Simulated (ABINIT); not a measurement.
Runs of ABINIT 10.8.3 (patched build) on ZnSiP2. Symmetry: I-42d, No. 122, tetragonal system. Conventional cell: a = 5.373 Å, b = 5.373 Å, c = 10.460 Å, α = 90.00°, β = 90.00°, γ = 90.00°. Zn (site symmetry -4) is surrounded by 4 P at 2.36 Å. P (site symmetry 2) is surrounded by 2 Si at 2.25 Å and 2 Zn at 2.36 Å. Si (site symmetry -4) is surrounded by 4 P at 2.25 Å. The cell is a database's computed one.

```tsv
level	potentials or basis	k mesh	mesh quality	gap on the mesh (eV)	largest force (eV/Å)
PBEsol	JTH PAW PBE v2.0	4 × 4 × 4	not flagged	1.20	0.16
PBE	JTH PAW PBE v2.0	4 × 4 × 4	not flagged	1.32	0.05
PBEsol	JTH PAW PBE v2.0	3 × 3 × 3	coarse	1.19	0.16
PBE	JTH PAW PBE v2.0	3 × 3 × 3	coarse	1.31	(b)
LDA	JTH PAW LDA v2.0	3 × 3 × 3	coarse	1.19	(a)
```

Alike in all rows: task single point; no spin polarisation; cell as given; cutoff (eV) 544; smearing fermi-dirac 0.05 eV.

Q: Estimate the missing entries.

A: (a) 0.22; (b) 0.04.

Caveats: some runs use coarse meshes; an odd mesh through Γ misses points on the zone boundary, where band edges often lie (some runs); the PAW data sets were made with another functional, which shifts forces and pressure a little (some runs).

Wall time of the runs with 8 atoms in the input: LDA single point, 4 min; PBE single point (2 runs), 5.2 to 7.8 min each; PBEsol single point (2 runs), 5.8 to 10 min each. They ran on one thread of Arm Neoverse N1. Launch command: `abinit run.abi > log 2>&1`. Each time covers all that its run computed. The hosts were shared with other jobs, which can slow a run.
